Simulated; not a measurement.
# BeCo: the cost of one run

Program: an electronic-structure code. Level of theory: DFT LDA, scalar-relativistic. These are calculated values, not measurements.

## 1. The starting structure

It takes space group Pm-3m (No. 221, cubic). The conventional cell has a = 2.572 Å, b = 2.572 Å, c = 2.572 Å, α = 90.00°, β = 90.00°, γ = 90.00°. Be (site symmetry m-3m) is surrounded by 8 Co at 2.23 Å. Co (site symmetry m-3m) is surrounded by 8 Be at 2.23 Å.

Structure file:

```cif
data_structure
_symmetry_space_group_name_H-M 'P 1'
_symmetry_Int_Tables_number 1
_cell_length_a 2.5718
_cell_length_b 2.5718
_cell_length_c 2.5718
_cell_angle_alpha 90.000
_cell_angle_beta 90.000
_cell_angle_gamma 90.000
_cell_volume 17.01
loop_
_atom_site_label
_atom_site_type_symbol
_atom_site_fract_x
_atom_site_fract_y
_atom_site_fract_z
_atom_site_occupancy
Be1 Be 0.00000 0.00000 0.00000 1
Co1 Co 0.50000 0.50000 0.50000 1
```

The cell is one relaxed in the Materials Project, used as it stands.

Atoms are numbered in the order of the input: Be1, Co2.

## 2. Volume × 0.9405, LAPW

Contents of input.yaml:

```yaml
crystal:
  lattice:
    - [2.5197004146, 0.0, 0.0]
    - [0.0, 2.5197004146, 0.0]
    - [0.0, 0.0, 2.5197004146]
  atoms:
    - { symbol: Be, position: [0.0, 0.0, 0.0] }
    - { symbol: Co, position: [0.5, 0.5, 0.5], spin: -2.0 }
magnetization:
  spin_polarized: true
kpoints:
  mp_grid: { grid: [13, 13, 13] }
scf:
  occupations: { method: fermi_dirac, width: 0.03 }
hamiltonian:
  xc: lda
  pseudopotentials: { kind: all_electron, lapw: { basis_error: 0.0005 } }
output:
  forces: true
  stress: true
  eigenvalues: true
```

Command:

```bash
$ dft run input.yaml --threads 1 --pin off --max-ram 3072MiB --backend cpu --events-out ev --progress --plain --runs-dir out
```

**Question.** How long does this run take on 1 thread of Arm Neoverse V2, shared host?

About 25 s.
